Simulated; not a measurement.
# LaSi: a short molecular-dynamics run

A trajectory of LaSi, a database structure with 8 atoms that was not relaxed first: 30 steps of 2 fs under a Langevin thermostat at 300 K.

Program: an electronic-structure code. Level of theory: DFT PBE, plane waves, PAW, scalar-relativistic, no spin polarisation. These are calculated values, not measurements.

### 1 The system as given

The cell holds 8 atoms (La4Si4): a = 8.430 Å, b = 4.014 Å, c = 6.056 Å, α = 90.00°, β = 90.00°, γ = 90.00°.

Coordinates:

```cif
data_structure
_symmetry_space_group_name_H-M 'P 1'
_symmetry_Int_Tables_number 1
_cell_length_a 8.4301
_cell_length_b 4.0139
_cell_length_c 6.0560
_cell_angle_alpha 90.000
_cell_angle_beta 90.000
_cell_angle_gamma 90.000
_cell_volume 204.92
loop_
_atom_site_label
_atom_site_type_symbol
_atom_site_fract_x
_atom_site_fract_y
_atom_site_fract_z
_atom_site_occupancy
La1 La 0.18010 0.25000 0.11360 1
La2 La 0.31990 0.75000 0.61360 1
La3 La 0.68010 0.25000 0.38640 1
La4 La 0.81990 0.75000 0.88640 1
Si1 Si 0.03030 0.25000 0.60870 1
Si2 Si 0.46970 0.75000 0.10870 1
Si3 Si 0.53030 0.25000 0.89130 1
Si4 Si 0.96970 0.75000 0.39130 1
```

### 2 The run

Contents of input.yaml:

```yaml
crystal:
  lattice:
    - [8.43015, 0.0, 0.0]
    - [0.0, 4.013878, 0.0]
    - [0.0, 0.0, 6.056027]
  atoms:
    - { symbol: La, position: [0.1801, 0.25, 0.1136] }
    - { symbol: La, position: [0.3199, 0.75, 0.6136] }
    - { symbol: La, position: [0.6801, 0.25, 0.3864] }
    - { symbol: La, position: [0.8199, 0.75, 0.8864] }
    - { symbol: Si, position: [0.0303, 0.25, 0.6087] }
    - { symbol: Si, position: [0.4697, 0.75, 0.1087] }
    - { symbol: Si, position: [0.5303, 0.25, 0.8913] }
    - { symbol: Si, position: [0.9697, 0.75, 0.3913] }
kpoints:
  mp_grid: { grid: [2, 4, 3] }
magnetization:
  spin_polarized: false
scf:
  occupations: { method: cold, width: 0.15 }
hamiltonian:
  pseudopotentials: { kind: paw }
  xc: pbe
basis:
  ecutwfc: 420
md:
  timestep: 2.0
  n_steps: 30
  ensemble: nvt_langevin
  temperature: 300.0
  initial_velocities: maxwell_boltzmann
  seed: 44353
```

Started as:

```
> dft run input.yaml --threads 2 --pin off --max-ram 2560MiB --backend cpu --events-out ev --progress --plain --runs-dir out
```

What it wrote:

```text
Warning: md: disabling space-group detection — thermal motion breaks the input geometry's symmetry, so no spatial operation reduces the k-mesh or symmetrises the density; time reversal is kept, so that k and −k are solved as one point where they differ and the mesh holds both, and exact exchange and, on two spinor components, a DFT+U term hold to it where the run has them: on two components no moment then forms, and a state that bears one, which a typed moment (crystal.atoms[].spin; refused beside efield: under a hybrid functional) reaches, can lie lower, under hf by electronvolts; crystal.symmetry.detect: false (a key that needs symmetry detection or time reversal refuses this as the deck is read) with time_reversal: false beside it drops time reversal too
Warning: RAYON_NUM_THREADS=2 ignored (pool sized by the plan → 2); use --threads N
Engine: dft, aarch64-unknown-linux-gnu
Pseudopotentials: kind: paw
Pseudopotential: La, paw, valence charge 11, recommended cutoff 420 eV (normal), La.paw
Pseudopotential: Si, paw, valence charge 4, recommended cutoff 420 eV (normal), Si.paw
Functional definition: PBE
  parameter kappa = 0.804
  parameter beta = 0.06672455060314922
  exchange = pbe_x(kappa = kappa, mu = beta*pi^2/3)
  correlation = pbe_c(beta = beta)
Crystal: 8 atoms, lattice volume = 204.921 Å³
Basis set: ecut = 420 eV, 3993 PW (Γ), exchange–correlation on 120×54×90 points (8 copies of the dense FFT grid, shifted against one another)
Bands: 38, of which v1, the nominal top of the filled ones, is band 30 counted from 1 (29 counted from 0)
Symmetry: 1 space group operations
k-points: 14 of 24 (time reversal used)
Non-local potential: La, projectors of the file, l = 0: 3, l = 1: 2, l = 2: 2, l = 3: 3
Non-local potential: Si, projectors of the file, l = 0: 2, l = 1: 2, l = 2: 2
PAW form: soft (Blöchl's): semilocal exchange-correlation on the pseudo side does not see the compensation charge
PAW one-centre angular grid: La, 590 points (default); XC on 64 Gauss nodes
PAW one-centre angular grid: Si, 110 points (default); XC on 64 Gauss nodes
Initial density: superposition of atomic densities (neutral atoms: chi_scale 0, normalization atom), corrected by the library's trained network
Initial wavefunctions: pseudopotential atomic-orbital guess
Functional: x = pbe(κ = 0.804, μ = 0.2195149727645171), c = pbe(β = 0.06672455060314922)
SCF iter   1: F=—  HF=-27549.530233 eV  |F-HF|=—  |Δ(HF+E_count)|=         —  Δρ=2.73e-3  dr2=1.54e-2  ethr=1.77e-3  ⟨swp⟩=5.8  Hψ=2542  notcnv=0
preconditioner: auto → Kerker (q_TF=auto, 2.223 Å⁻¹)  [metal: Δε(μ)=0.023 eV  Ē_g=10.452 eV  σ=0.150 eV  W_gap=0.10  n_scr=42 (ndim 8)  ℏωp=18.7 eV  f_vac=0.000  D(μ)=4.48/eV (n_scr^D=24)]
SCF iter   2: F=—  HF=-27549.525981 eV  |F-HF|=—  |Δ(HF+E_count)|=   4.25e-3  S|Δr|=    0.00e0  Δρ=1.65e-3  dr2=5.91e-3  ethr=2.57e-5  ⟨swp⟩=2.5  Hψ=1073  notcnv=0  defer=5
SCF iter   3: F=—  HF=-27549.526359 eV  |F-HF|=—  |Δ(HF+E_count)|=   3.78e-4  S|Δr|=    0.00e0  Δρ=2.70e-4  dr2=2.70e-4  ethr=9.86e-6  ⟨swp⟩=2.6  Hψ=944  notcnv=0  defer=5
SCF iter   4: F=—  HF=-27549.526325 eV  |F-HF|=—  |Δ(HF+E_count)|=   3.43e-5  S|Δr|=    0.00e0  Δρ=9.37e-5  dr2=3.17e-5  ethr=4.50e-7  ⟨swp⟩=2.4  Hψ=800  notcnv=0  defer=5
SCF iter   5: F=—  HF=-27549.526335 eV  |F-HF|=—  |Δ(HF+E_count)|=   9.82e-6  S|Δr|=    0.00e0  Δρ=2.38e-5  dr2=1.41e-6  ethr=5.29e-8  ⟨swp⟩=2.6  Hψ=876  notcnv=0  defer=5
SCF iter   6: F=—  HF=-27549.526356 eV  |F-HF|=—  |Δ(HF+E_count)|=   2.13e-5  S|Δr|=    0.00e0  Δρ=4.67e-6  dr2=5.64e-8  ethr=2.34e-9  ⟨swp⟩=2.5  Hψ=914  notcnv=0  defer=5
SCF iter   7: F=-27549.526356 eV  HF=-27549.526356 eV  |F-HF|=1.12e-9  |Δ(HF+E_count)|=   6.60e-9  S|Δr|=    0.00e0  Δρ=9.75e-7  dr2=2.78e-9  ethr=1.33e-11  ⟨swp⟩=5.0  Hψ=2069  notcnv=0
SCF 1 converged in 7 iterations: F = -27549.526356 eV  dr2 = 2.78e-9
md step     0: t =     0.00 fs  T =   262.5 K  F+E_penalty+E_count = -27549.52635584 eV  E_kin = 0.271446 eV  (7 SCF iters)
[... 11 lines left out ...]
md step     1: t =     2.00 fs  T =   269.9 K  F+E_penalty+E_count = -27549.52331655 eV  E_kin = 0.279089 eV  (6 SCF iters)
[... 9 lines left out ...]
md step     2: t =     4.00 fs  T =   234.6 K  F+E_penalty+E_count = -27549.51847787 eV  E_kin = 0.242623 eV  (6 SCF iters)
[... 1 line left out ...]
md step     3: t =     6.00 fs  T =   205.1 K  F+E_penalty+E_count = -27549.51170610 eV  E_kin = 0.212106 eV  (6 SCF iters)
md step     4: t =     8.00 fs  T =   168.1 K  F+E_penalty+E_count = -27549.50412891 eV  E_kin = 0.173872 eV  (6 SCF iters)
md step     5: t =    10.00 fs  T =   172.0 K  F+E_penalty+E_count = -27549.49622915 eV  E_kin = 0.177851 eV  (5 SCF iters)
md step     6: t =    12.00 fs  T =   163.3 K  F+E_penalty+E_count = -27549.48700475 eV  E_kin = 0.168849 eV  (4 SCF iters)
md step     7: t =    14.00 fs  T =   125.7 K  F+E_penalty+E_count = -27549.47829948 eV  E_kin = 0.129944 eV  (4 SCF iters)
md step     8: t =    16.00 fs  T =   123.8 K  F+E_penalty+E_count = -27549.47008599 eV  E_kin = 0.128049 eV  (5 SCF iters)
md step     9: t =    18.00 fs  T =   129.2 K  F+E_penalty+E_count = -27549.46157905 eV  E_kin = 0.133635 eV  (5 SCF iters)
md step    10: t =    20.00 fs  T =   106.4 K  F+E_penalty+E_count = -27549.45435234 eV  E_kin = 0.110028 eV  (6 SCF iters)
md step    11: t =    22.00 fs  T =   112.1 K  F+E_penalty+E_count = -27549.44731893 eV  E_kin = 0.115887 eV  (5 SCF iters)
md step    12: t =    24.00 fs  T =    96.9 K  F+E_penalty+E_count = -27549.44048684 eV  E_kin = 0.100229 eV  (5 SCF iters)
md step    13: t =    26.00 fs  T =    95.8 K  F+E_penalty+E_count = -27549.43470430 eV  E_kin = 0.099020 eV  (5 SCF iters)
md step    14: t =    28.00 fs  T =   113.0 K  F+E_penalty+E_count = -27549.42923270 eV  E_kin = 0.116896 eV  (4 SCF iters)
md step    15: t =    30.00 fs  T =    96.3 K  F+E_penalty+E_count = -27549.42432018 eV  E_kin = 0.099550 eV  (5 SCF iters)
md step    16: t =    32.00 fs  T =    88.8 K  F+E_penalty+E_count = -27549.41978430 eV  E_kin = 0.091840 eV  (4 SCF iters)
md step    17: t =    34.00 fs  T =    96.6 K  F+E_penalty+E_count = -27549.41633030 eV  E_kin = 0.099885 eV  (4 SCF iters)
md step    18: t =    36.00 fs  T =   100.0 K  F+E_penalty+E_count = -27549.41418578 eV  E_kin = 0.103452 eV  (4 SCF iters)
md step    19: t =    38.00 fs  T =   110.6 K  F+E_penalty+E_count = -27549.41277225 eV  E_kin = 0.114406 eV  (5 SCF iters)
md step    20: t =    40.00 fs  T =   108.2 K  F+E_penalty+E_count = -27549.41190787 eV  E_kin = 0.111868 eV  (6 SCF iters)
md step    21: t =    42.00 fs  T =   136.1 K  F+E_penalty+E_count = -27549.41336094 eV  E_kin = 0.140715 eV  (5 SCF iters)
md step    22: t =    44.00 fs  T =   156.9 K  F+E_penalty+E_count = -27549.41690418 eV  E_kin = 0.162237 eV  (5 SCF iters)
md step    23: t =    46.00 fs  T =   181.9 K  F+E_penalty+E_count = -27549.42100940 eV  E_kin = 0.188088 eV  (4 SCF iters)
md step    24: t =    48.00 fs  T =   154.5 K  F+E_penalty+E_count = -27549.42377492 eV  E_kin = 0.159798 eV  (4 SCF iters)
md step    25: t =    50.00 fs  T =   134.0 K  F+E_penalty+E_count = -27549.42441010 eV  E_kin = 0.138617 eV  (5 SCF iters)
md step    26: t =    52.00 fs  T =   138.5 K  F+E_penalty+E_count = -27549.42487165 eV  E_kin = 0.143238 eV  (5 SCF iters)
md step    27: t =    54.00 fs  T =   162.9 K  F+E_penalty+E_count = -27549.42612616 eV  E_kin = 0.168411 eV  (5 SCF iters)
md step    28: t =    56.00 fs  T =   145.2 K  F+E_penalty+E_count = -27549.42824595 eV  E_kin = 0.150128 eV  (5 SCF iters)
md step    29: t =    58.00 fs  T =   137.0 K  F+E_penalty+E_count = -27549.43104385 eV  E_kin = 0.141688 eV  (5 SCF iters)
[... 9 lines left out ...]
md step    30: t =    60.00 fs  T =   136.4 K  F+E_penalty+E_count = -27549.43547222 eV  E_kin = 0.141015 eV  (6 SCF iters)
NSCF: frozen V_eff on 14 k-points
the band table was solved once a step of the walk had ended and its energy, with any forces and stress, was formed, with the checks that follow a solve (3063 applications of the Hamiltonian). They found nothing against the state; the energy, forces and stress were not computed again (output.eigenvalues in the input reference)
SCF converged after 6 iterations
Stability not checked: this state was not tested for a lower state beside it, because cold or Methfessel-Paxton smearing, or corrected tetrahedra, fill the levels in a way that the test cannot read (fill_not_monotonic; see scf.lower_state_search)
Free energy (F): -27549.435472 eV
Harris-Foulkes:  -27549.435472 eV  (|F-HF|=4.73e-11)
Internal energy: -27549.441115 eV  (E = F + TS)
E sigma→0 (E₀):  -27549.437353 eV
Entropy (-TS):   0.005643 eV (0.705 meV/atom)
Fermi energy:    10.652289 eV
Step filling:    the computed levels leave a gap of 0.0132 eV = 0.1 smearing widths at the electron count; against every level under it full and every level over it empty, smearing changes F+E_penalty+E_count by -5.513 meV and its σ→0 estimate by -7.394 meV
--- Per-component energies (eV) ---
  E_band       = -102.092851
  E_kinetic    = 931.289583
  E_local      = -1340.516738  (includes V_loc(G=0)·N_el)
  E_nonlocal   = 481.731800
  E_hartree    = 433.767266
  E_xc         = -780.524791
  E_vxc        = -780.467775  (∫ρ·V_xc dr)
  E_paw        = -23714.451251  (= ΣΔE_a)
  E_vpaw       = -261.664279  (= ΣTr[D̂ρ^β])
  E_aug_tail   = 0.000025  (compensation charges beyond the density's cutoff)
  E_ewald      = -3560.737010
  E_smearing   = 0.005643  (= −TS)
  E_closure    = -0.000000  (closes the sum)
  Σ components = -27549.435472   (vs F -27549.435472, Δ=0.00e0)
--- Forces (eV/Å), atoms counted from 1 ---
  atom   1  La     0.08407744     0.27376081    -0.09553924
  atom   2  La    -0.39352018    -0.06551338    -0.10637962
  atom   3  La    -0.06088718     0.16788576     0.14755431
  atom   4  La     0.23133897    -0.23805812    -0.37264683
  atom   5  Si     0.02104886     0.36031814     0.04261102
  atom   6  Si    -0.33074115    -0.24082958    -0.52510815
  atom   7  Si     0.13205217    -0.02192683     0.58270561
  atom   8  Si     0.31662887    -0.23563682     0.32680245
  max |Σ_I F_I| component: 2.19e-6 eV/Å
--- Band table (eV; the first three rows and the last of 14) ---
  k-point 0: bands = ["-21.8887", "-21.8093", "-21.7784", "-21.6826", "-6.0391", "-6.0233", "-5.9759", "-5.7056", "-5.5544", "-5.5164", "-5.3918", "-5.3833", "-5.2518", "-5.2458", "-5.1573", "-5.1285", "1.0932", "2.0561", "5.2093", "5.7030", "7.0649", "8.1648", "8.3023", "8.5157", "8.9559", "9.1811", "9.6946", "9.8352", "10.9848", "11.0865", "11.2668", "11.4410", "11.4930", "11.6464", "11.8041", "11.8536", "11.9576", "12.2600"]
[... 3 lines left out ...]
--- MD trajectory: 30 steps, t = 0.0 → 60.0 fs ---
  final state: T = 136.4 K   F+E_penalty+E_count = -27549.43547222 eV   E_kin = 0.141015 eV
```

Wall time 91 s (2 threads of Arm Neoverse V2, shared host); peak memory 0.5 GiB.

### 3 The trajectory

The trajectory, every 2 steps (energies from step 0); msd is the mean square displacement from the start, the centre of mass held:

```tsv
time (fs)	T (K)	potential energy change (meV/atom)	msd Si (Å²)	msd La (Å²)
0.0	262	0.0	0.000	0.000
4.0	235	1.0	0.001	0.000
8.0	168	2.8	0.002	0.000
12.0	163	4.9	0.004	0.000
16.0	124	7.0	0.006	0.000
20.0	106	9.0	0.008	0.001
24.0	97	10.7	0.010	0.001
28.0	113	12.1	0.012	0.001
32.0	89	13.3	0.013	0.001
36.0	100	14.0	0.014	0.001
40.0	108	14.3	0.014	0.001
44.0	157	13.7	0.013	0.002
48.0	155	12.8	0.013	0.002
52.0	139	12.7	0.013	0.002
56.0	145	12.3	0.013	0.002
60.0	136	11.4	0.012	0.002
```

time (fs), T (K) and a bar:
```
      0.0        262 #############################
      2.0        270 ##############################
      6.0        205 ###################
      8.0        168 #############
     10.0        172 ##############
     14.0        126 ######
     16.0        124 ######
     18.0        129 #######
     20.0        106 ###
     24.0         97 #
     26.0         96 #
     28.0        113 ####
     32.0         89 
     34.0         97 #
     36.0        100 ##
     40.0        108 ###
     42.0        136 ########
     44.0        157 ###########
     46.0        182 ###############
     50.0        134 #######
     52.0        139 ########
     54.0        163 ############
     58.0        137 ########
     60.0        136 ########
```

### 4 Snapshots as a file

Positions (Å) and forces (eV/Å):

```xyz
8
Lattice="8.430 0.000 0.000 0.000 4.014 0.000 0.000 0.000 6.056" Properties=species:S:1:pos:R:3:forces:R:3 pbc="T T T" time_fs=8.0 T=168 dE=0.0222
La    1.511    1.002    0.688    0.071   -0.020   -0.001
La    2.709    3.016    3.721   -0.115   -0.044    0.040
La    5.723    1.007    2.331    0.058   -0.053    0.106
La    6.910    3.017    5.368    0.022   -0.051   -0.009
Si    0.198    1.004    3.694    0.499    0.048    0.201
Si    3.993    2.973    0.680   -0.394    0.253    0.223
Si    4.481    0.996    5.406    0.107   -0.078   -0.372
Si    8.184    3.019    2.340   -0.246   -0.056   -0.190
8
Lattice="8.430 0.000 0.000 0.000 4.014 0.000 0.000 0.000 6.056" Properties=species:S:1:pos:R:3:forces:R:3 pbc="T T T" time_fs=16.0 T=124 dE=0.0563
La    1.503    1.001    0.688    0.189   -0.023   -0.014
La    2.718    3.021    3.725   -0.245   -0.087    0.059
La    5.717    1.007    2.323    0.130   -0.084    0.196
La    6.906    3.024    5.369    0.025   -0.112   -0.046
Si    0.160    1.003    3.702    0.689    0.055    0.041
Si    4.022    2.961    0.706   -0.581    0.308    0.042
Si    4.491    0.987    5.401    0.032   -0.029   -0.302
Si    8.180    3.015    2.304   -0.240   -0.029    0.024
8
Lattice="8.430 0.000 0.000 0.000 4.014 0.000 0.000 0.000 6.056" Properties=species:S:1:pos:R:3:forces:R:3 pbc="T T T" time_fs=22.0 T=112 dE=0.0790
La    1.500    0.999    0.691    0.254    0.000   -0.044
La    2.725    3.023    3.726   -0.331   -0.101    0.084
La    5.715    1.007    2.321    0.180   -0.071    0.220
La    6.901    3.030    5.372    0.029   -0.156   -0.070
Si    0.144    1.006    3.712    0.766    0.052   -0.085
Si    4.031    2.966    0.732   -0.637    0.232   -0.153
Si    4.494    0.977    5.390   -0.011    0.081   -0.157
Si    8.181    3.018    2.276   -0.251   -0.037    0.206
8
Lattice="8.430 0.000 0.000 0.000 4.014 0.000 0.000 0.000 6.056" Properties=species:S:1:pos:R:3:forces:R:3 pbc="T T T" time_fs=30.0 T=96 dE=0.1020
La    1.497    0.996    0.691    0.306    0.038   -0.085
La    2.729    3.025    3.729   -0.409   -0.128    0.089
La    5.718    1.004    2.319    0.195   -0.027    0.220
La    6.891    3.038    5.376    0.069   -0.221   -0.114
Si    0.139    0.998    3.714    0.769    0.119   -0.160
Si    4.029    2.981    0.767   -0.631    0.114   -0.396
Si    4.499    0.972    5.366   -0.069    0.184    0.072
Si    8.179    3.021    2.250   -0.230   -0.079    0.373
8
Lattice="8.430 0.000 0.000 0.000 4.014 0.000 0.000 0.000 6.056" Properties=species:S:1:pos:R:3:forces:R:3 pbc="T T T" time_fs=38.0 T=111 dE=0.1136
La    1.495    0.991    0.694    0.324    0.090   -0.106
La    2.731    3.027    3.733   -0.432   -0.140    0.058
La    5.725    1.001    2.316    0.164    0.056    0.230
La    6.883    3.043    5.384    0.169   -0.249   -0.192
Si    0.150    0.986    3.701    0.681    0.189   -0.077
Si    4.037    3.010    0.785   -0.688   -0.049   -0.528
Si    4.505    0.978    5.338   -0.091    0.220    0.248
Si    8.165    3.019    2.247   -0.126   -0.117    0.368
8
Lattice="8.430 0.000 0.000 0.000 4.014 0.000 0.000 0.000 6.056" Properties=species:S:1:pos:R:3:forces:R:3 pbc="T T T" time_fs=44.0 T=157 dE=0.1095
La    1.497    0.987    0.695    0.289    0.143   -0.103
La    2.734    3.029    3.735   -0.444   -0.134    0.016
La    5.733    1.000    2.315    0.117    0.118    0.217
La    6.878    3.046    5.391    0.228   -0.243   -0.246
Si    0.170    0.974    3.698    0.551    0.275   -0.017
Si    4.033    3.032    0.788   -0.665   -0.134   -0.569
Si    4.503    0.995    5.316   -0.059    0.163    0.372
Si    8.152    3.024    2.255   -0.017   -0.189    0.331
8
Lattice="8.430 0.000 0.000 0.000 4.014 0.000 0.000 0.000 6.056" Properties=species:S:1:pos:R:3:forces:R:3 pbc="T T T" time_fs=52.0 T=139 dE=0.1015
La    1.502    0.979    0.696    0.193    0.234   -0.101
La    2.738    3.027    3.734   -0.456   -0.094   -0.048
La    5.740    1.001    2.315    0.018    0.187    0.168
La    6.875    3.052    5.402    0.236   -0.221   -0.321
Si    0.204    0.964    3.698    0.329    0.349    0.024
Si    4.009    3.058    0.781   -0.511   -0.227   -0.570
Si    4.491    1.022    5.287    0.038    0.053    0.522
Si    8.128    3.034    2.262    0.153   -0.280    0.327
8
Lattice="8.430 0.000 0.000 0.000 4.014 0.000 0.000 0.000 6.056" Properties=species:S:1:pos:R:3:forces:R:3 pbc="T T T" time_fs=60.0 T=136 dE=0.0909
La    1.508    0.970    0.695    0.084    0.274   -0.096
La    2.737    3.021    3.733   -0.394   -0.066   -0.106
La    5.744    1.004    2.316   -0.061    0.168    0.148
La    6.877    3.061    5.409    0.231   -0.238   -0.373
Si    0.255    0.955    3.700    0.021    0.360    0.043
Si    3.984    3.064    0.770   -0.331   -0.241   -0.525
Si    4.477    1.037    5.277    0.132   -0.022    0.583
Si    8.107    3.024    2.269    0.317   -0.236    0.327
```

### 5 Summary of results

| quantity | value |
| --- | --- |
| length | 30 steps of 2 fs |
| temperature, first and last step | 262 and 136 K |
| temperature, second half | mean 130 K, from 89 to 182 K |
| potential energy, second half | +13 meV/atom from the start |
| mean square displacement, second half | Si 0.013, La 0.002 Å² |

In words: Against a set 300 K the second half averages 130 K with a spread of 27 K (in equilibrium 8 atoms would scatter by about 87 K, over a far longer run); 13 meV/atom has gone into potential energy, and a thermostat that acts over some 100 fs has not made it up in 60 fs. No atom gets farther than 0.15 Å from its start, with the drift of the whole removed, against a typical spacing of 2.8 Å. A run of 60 fs with 8 atoms shows the motion but fixes no equilibrium value.
